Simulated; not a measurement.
# SnS (Fm-3m): settings compared, part 2 of 2

## 6. Single point, PBEsol0

The input, input.yaml:

```yaml
crystal:
  lattice:
    - [0.0, 2.9, 2.9]
    - [2.9, 0.0, 2.9]
    - [2.9, 2.9, 0.0]
  atoms:
    - { symbol: Sn, position: [0.5, 0.5, 0.5] }
    - { symbol: S, position: [0.0, 0.0, 0.0] }
kpoints:
  mp_grid: { grid: [4, 4, 4] }
scf:
  occupations: { method: fermi_dirac, width: 0.02 }
hamiltonian:
  xc: { exchange: pbesol, correlation: pbesol, exx: { coeff: 0.25 } }
  pseudopotentials: { kind: all_electron, datasets: crystal }
output:
  forces: true
  stress: true
```

Potentials or basis: all-electron PAW datasets made for the crystal.

Run with:

```bash
$ dft run input.yaml --threads 1 --pin off --max-ram 3072MiB --backend cpu --events-out ev --progress --plain --runs-dir out
```

Log:

```text
Warning: RAYON_NUM_THREADS=1 ignored (pool sized by the plan → 1); use --threads N
hamiltonian.pseudopotentials.datasets: crystal makes datasets for this crystal and solves the spheres of its atoms anew in each pass: cutoff 290.0 eV, the density's 1160.0 eV;, for an error of 0.50 meV an atom under PBE, 1.0 meV for the cell; an energy difference from a run of another recipe may be off by several times the error for the cell, under r2SCAN by more, where some 0.1 meV an atom stays at smaller errors; S in spheres of 1.376 Å, 6 of its electrons in bands; Sn in spheres of 1.376 Å, 14 of its electrons in bands
Engine: dft, aarch64-unknown-linux-gnu
Pseudopotentials: kind: all_electron
Pseudopotential: Sn, paw, valence charge 14, recommended cutoff 290 eV (normal), crystal/all_electron/pbesol/scalar/gaussian/Sn, Koelling and Harmon's equation, gaussian nucleus
Pseudopotential: S, paw, valence charge 6, recommended cutoff 290 eV (normal), crystal/all_electron/pbesol/scalar/gaussian/S, Koelling and Harmon's equation, gaussian nucleus
Functional definition: unnamed
  parameter a_1 = 0.25
  exchange = (1 - a_1)*pbe_x(mu = 0.12345679012345678) + a_1*exact_x
  correlation = pbe_c(beta = 0.046)
Crystal: 2 atoms, lattice volume = 48.778 Å³
Basis set: ecut = 290 eV, 537 PW (Γ), exchange–correlation on 48×48×48 points (8 copies of the dense FFT grid, shifted against one another)
Bands: 14, of which v1, the nominal top of the filled ones, is band 10 counted from 1 (9 counted from 0)
Symmetry: 48 space group operations
Space group: Fm-3m (ITA 225), of the structure as read, at distance tolerance 3.7e-5 Å
k-points: 8 of 64
Non-local potential: Sn, projectors of the file, l = 0: 1, l = 1: 1, l = 2: 2
Non-local potential: S, projectors of the file, l = 0: 1, l = 1: 1, l = 2: 2
PAW form: soft (Blöchl's): semilocal exchange-correlation on the pseudo side does not see the compensation charge
PAW one-centre angular grid: Sn, 590 points (default); XC on its mesh's 1863 points in the sphere
PAW one-centre angular grid: S, 110 points (default); XC on its mesh's 1989 points in the sphere
Initial density: superposition of atomic densities (neutral atoms: chi_scale 0, normalization atom)
Initial wavefunctions: pseudopotential atomic-orbital guess
Functional: x = 0.75 pbesol(κ = 0.804, μ = 0.12345679012345678) + 0.25 exact, c = pbesol(β = 0.046)
iter 1 solved again at ethr=4.15e-3 eV; its pass at ethr=1.00e-1 eV (dr2=8.30e-1 eV) is discarded
SCF iter   1: F=—  HF=-178861.717992 eV  |F-HF|=—  |Δ(HF+E_count)|=         —  Δρ=2.76e-2  dr2=8.58e-1  ethr=4.15e-3  ⟨swp⟩=3.8  Hψ=581  notcnv=0
preconditioner: auto → none  [insulator: Δε(μ)=0.459 eV  Ē_g=17.227 eV  σ=0.020 eV  W_gap=1.00  n_scr=14 (ndim 8)  ℏωp=23.8 eV  f_vac=0.000  D(μ)=0.00/eV (n_scr^D=0)]
SCF iter   2: F=—  HF=-178861.519449 eV  |F-HF|=—  |Δ(HF+E_count)|=   1.99e-1  Δρ=1.49e-2  dr2=1.42e-1  ethr=4.15e-3  ⟨swp⟩=3.0  Hψ=287  notcnv=0
iter 3 solved again at ethr=4.82e-5 eV; its pass at ethr=7.11e-4 eV (dr2=9.64e-3 eV) is discarded
SCF iter   3: F=—  HF=-178861.481537 eV  |F-HF|=—  |Δ(HF+E_count)|=   3.79e-2  Δρ=4.77e-3  dr2=9.66e-3  ethr=4.82e-5  ⟨swp⟩=2.1  Hψ=528  notcnv=0
SCF iter   4: F=—  HF=-178861.480549 eV  |F-HF|=—  |Δ(HF+E_count)|=   9.88e-4  Δρ=1.48e-3  dr2=1.30e-3  ethr=4.82e-5  ⟨swp⟩=2.1  Hψ=225  notcnv=0
SCF iter   5: F=—  HF=-178861.481091 eV  |F-HF|=—  |Δ(HF+E_count)|=   5.42e-4  Δρ=2.20e-4  dr2=2.60e-5  ethr=6.51e-6  ⟨swp⟩=3.0  Hψ=204  notcnv=0
SCF iter   6: F=—  HF=-178887.019554 eV  |F-HF|=—  |Δ(HF+E_count)|=         —  Δρ=5.01e-3  dr2=1.22e-2  ethr=1.30e-7  ⟨swp⟩=5.1  Hψ=522  notcnv=0
SCF iter   7: F=—  HF=-178887.023009 eV  |F-HF|=—  |Δ(HF+E_count)|=   3.46e-3  Δρ=2.02e-3  dr2=1.86e-3  ethr=1.30e-7  ⟨swp⟩=4.0  Hψ=368  notcnv=0
SCF iter   8: F=—  HF=-178887.021219 eV  |F-HF|=—  |Δ(HF+E_count)|=   1.79e-3  Δρ=1.14e-4  dr2=1.45e-5  ethr=1.30e-7  ⟨swp⟩=4.0  Hψ=339  notcnv=0
SCF iter   9: F=—  HF=-178887.021431 eV  |F-HF|=—  |Δ(HF+E_count)|=   2.12e-4  Δρ=4.55e-5  dr2=5.69e-7  ethr=7.24e-8  ⟨swp⟩=3.0  Hψ=288  notcnv=0
SCF iter  10: F=—  HF=-178887.021464 eV  |F-HF|=—  |Δ(HF+E_count)|=   3.33e-5  Δρ=1.00e-5  dr2=1.82e-8  ethr=2.85e-9  ⟨swp⟩=3.0  Hψ=253  notcnv=0
SCF iter  11: F=-178887.021465 eV  HF=-178887.021465 eV  |F-HF|=5.44e-9  |Δ(HF+E_count)|=   5.08e-7  Δρ=2.32e-6  dr2=3.75e-9  ethr=9.11e-11  ⟨swp⟩=3.0  Hψ=245  notcnv=0
SCF 1 converged in 11 iterations: F = -178887.021465 eV  dr2 = 3.75e-9
  Residual-converged pass: ⟨swp⟩=2.8  Hψ=210  notcnv=0  max |occ|·‖R‖ = 5.2e-6 eV (tolerance 5.3e-6 eV)  dr2=6.40e-9  dr2_onsite=6.91e-9  max |Δocc| = 6.3e-15
hybrid outer 1: dexx = +8.797e-11 eV
hybrid SCF converged: 1 outer / 11 inner (+0 warm-up), last move |dexx| = 8.80e-11 eV
Stability not checked: this state was not tested for a lower state beside it, because the functional holds exact exchange (a hybrid, or Hartree-Fock), whose exchange loop this test does not read (fock_operator; see scf.lower_state_search)
Free energy (F): -178887.021465 eV
Harris-Foulkes:  -178887.021465 eV  (|F-HF|=5.44e-9)
Internal energy: -178887.021465 eV  (E = F + TS)
E sigma→0 (E₀):  -178887.021465 eV
Past the cutoff: the bands carry plane waves up to 1.75 times it, of which those up to 1.5 times it add -0.000108 eV an atom, each by itself; the spheres take 0.000280 eV an atom off the energy for waves past 1.75 times it
Past the cutoffs: a stress includes 0.0009 GPa for waves and charges beyond them, in addition to the slope of what the spheres take
In the spheres:  the bands' charges fall short by 5.7e-6 e at most (sound up to 1e-3)
Fermi energy:    10.820538 eV
--- Per-component energies (eV) ---
  E_band       = -105.500013
  E_kinetic    = 188.299003
  E_local      = -1131.298872  (includes V_loc(G=0)·N_el)
  E_nonlocal   = 175.991268
  E_hartree    = 541.270015
  E_xc         = -89.854710
  E_vxc        = -113.097074  (∫ρ·V_xc dr)
  E_exx        = -55.296284  (= α·E_x^exact, valence–valence)
  E_paw        = -180396.050562  (= ΣΔE_a)
  E_vpaw       = -3624.927347  (= ΣTr[D̂ρ^β])
  E_ewald      = -1547.667846
  E_smearing   = -0.000000  (= −TS)
  E_closure    = 3427.586522  (closes the sum)
  Σ components = -178887.021465   (vs F -178887.021465, Δ=0.00e0)
  The terms above E_closure are by the made datasets' own strengths, without shells solved beside the bands.
--- Forces (eV/Å), atoms counted from 1 ---
  atom   1  Sn     0.00000000    -0.00000000     0.00000000
  atom   2  S     -0.00000000     0.00000000     0.00000000
  max |Σ_I F_I| component: 2.82e-18 eV/Å
--- Stress (GPa, compression-positive) ---
       -3.714443      -0.000000      -0.000000
       -0.000000      -3.714443      -0.000000
        0.000000      -0.000000      -3.714443
  P = ⅓ Tr σ = -3.7144 GPa (-37.144 kbar)
--- Band table (eV; the first three rows and the last of 8) ---
  k-point 0: bands = ["-13.9582", "-13.9582", "-13.9507", "-13.9507", "-13.9507", "-5.8281", "4.6644", "6.8809", "6.8809", "6.8809", "16.2676", "16.2676"]
  k-point 1: bands = ["-13.9640", "-13.9640", "-13.9496", "-13.9418", "-13.9418", "-5.3138", "2.3179", "6.9790", "6.9790", "8.8528", "13.3429", "13.8369"]
  k-point 2: bands = ["-13.9706", "-13.9706", "-13.9482", "-13.9319", "-13.9319", "-4.6110", "0.6261", "7.1232", "7.1232", "10.3067", "11.3344", "12.4704"]
  k-point 7: bands = ["-13.9892", "-13.9578", "-13.9431", "-13.9431", "-13.9242", "-4.1976", "2.1621", "4.1026", "4.1026", "8.7363", "12.8154", "15.7392"]
```

Wall time 22 s (1 thread of Arm Neoverse V2, shared host); peak memory 0.57 GiB.

What came out:

| Quantity | Value |
| --- | --- |
| Free energy | -178887.0215 eV |
| Pressure | -3.7 GPa |
| Band gap on the k mesh | 1.03 eV, direct |

Levels at points of the mesh, in eV from the valence-band top:
```
             k point  band 8  band 9  band 10  band 11  band 12
  (0.00, 0.00, 0.00)   -3.43   -3.43    -3.43     5.96     5.96
 (0.00, 0.00, -0.50)   -3.18   -3.18     0.00     1.03     2.16
(0.00, -0.50, -0.50)   -6.83   -4.98    -4.98     3.71     6.67
```

Caveat: the k mesh is coarse (spacing up to 0.47 Å⁻¹), so the values aren't converged, least of all with exact exchange; spin-orbit coupling is left out, which moves the levels of the heavy elements.

## 7. Relaxation of cell and atoms, PBE+D3(BJ)

The input, input.yaml:

```yaml
crystal:
  lattice:
    - [0.0, 2.9, 2.9]
    - [2.9, 0.0, 2.9]
    - [2.9, 2.9, 0.0]
  atoms:
    - { symbol: Sn, position: [0.5, 0.5, 0.5] }
    - { symbol: S, position: [0.0, 0.0, 0.0] }
kpoints:
  mp_grid: { grid: [8, 8, 8] }
scf:
  occupations: { method: tetrahedron }
hamiltonian:
  xc: pbe
  dispersion: d3bj
  pseudopotentials: { kind: all_electron, lapw: { basis_error: 0.001 } }
output:
  forces: true
  stress: true
relax:
  f_tol: 0.01
  max_steps: 60
  cell: {}
```

Potentials or basis: all-electron LAPW, scalar-relativistic.

Run with:

```bash
$ dft run input.yaml --threads 1 --pin off --max-ram 3072MiB --backend cpu --events-out ev --progress --plain --runs-dir out
```

It took 12 s on 1 thread of Arm Neoverse V2, shared host; peak memory 0.28 GiB.

It converged, with:

```yaml
Free_energy: -178953.6074 eV
Relaxed_volume: 23.99 Å³/atom
Relaxed_cell: a = 4.079 Å, b = 4.079 Å, c = 4.079 Å, α = 60.00°, β = 60.00°, γ = 60.00°
Space_group_after_relaxing_to_0.05_Å: Fm-3m (No. 225)
Energy_gained_by_relaxing: 1.2 meV/atom
Ionic_steps: 4
Pressure_after_relaxing: 0.0 GPa
Band_gap_on_the_k_mesh: 0.66 eV, indirect (least direct gap 0.72 eV)
```

Step by step:
```tsv
step	energy change (eV)	largest force (eV/Å)	volume (Å³)
1	0.0000	0.0000	48.78
2	-0.0017	0.0000	47.55
3	-0.0024	0.0000	47.98
4	-0.0024	0.0000	47.98
```

Final structure:
```
Sn S
1.0
     0.00000    2.88417    2.88417
     2.88417    0.00000    2.88417
     2.88417    2.88417    0.00000
Sn S
1 1
Direct
  0.50000 0.50000 0.50000
  0.00000 0.00000 0.00000
```

Levels at points of the mesh, in eV from the valence-band top:
```
             k point  band 16  band 17  band 18  band 19  band 20  band 21
  (0.00, 0.00, 0.00)    -2.66    -2.66    -2.66     4.90     4.90     4.90
 (0.00, 0.00, -0.50)    -2.43    -2.43     0.00     0.72     1.44     1.44
(0.00, -0.50, -0.50)    -5.85    -4.07    -4.07     2.96     5.55     5.55
```

Caveat: spin-orbit coupling is left out, which moves the levels of the heavy elements; with tetrahedron occupations forces and stress needn't match the slope of the energy.

## 8. The runs side by side

| task | level | potentials or basis | spin | cell | k mesh | cutoff (eV) | smearing | basis error allowed | mesh quality | gap on the mesh (eV) | pressure (GPa) |
| --- | --- | --- | --- | --- | --- | --- | --- | --- | --- | --- | --- |
| single point | revPBE+D3(BJ) | all-electron LAPW, relativistic spinors | SOC, no magnetisation | as given | 6 × 6 × 6 | 181 | tetrahedron | 0.001 eV/atom | not flagged | 0.64 | -2.1 |
| single point | PBEsol | all-electron LAPW, scalar-relativistic | off | as given | 8 × 8 × 8 | 181 | gaussian 0.1 eV | 0.001 eV/atom | not flagged | 0.66 | -1.8 |
| single point | LDA | all-electron LAPW, scalar-relativistic | off | as given | 8 × 8 × 8 | 182 | fermi-dirac 0.02 eV | 0.001 eV/atom | not flagged | 0.66 | -3.4 |
| single point | PBE | all-electron LAPW, scalar-relativistic | off | as given | 8 × 8 × 8 | 181 | gaussian 0.02 eV | 0.001 eV/atom | not flagged | 0.63 | 1.3 |
| single point | PBEsol0 | all-electron PAW datasets made for the crystal | off | as given | 4 × 4 × 4 | 290 | fermi-dirac 0.02 eV | - | coarse | 1.03 | -3.7 |
| relaxation of cell and atoms | PBE+D3(BJ) | all-electron LAPW, scalar-relativistic | off | relaxed | 8 × 8 × 8 | - | tetrahedron | 0.001 eV/atom | not flagged | 0.66 | 0.0 |

Caveats: some runs use coarse meshes; spin-orbit coupling is left out, which moves the levels of the heavy elements (some runs); with tetrahedron occupations forces and stress needn't match the slope of the energy (some runs).

Compare energies only between runs with the same functional and basis.
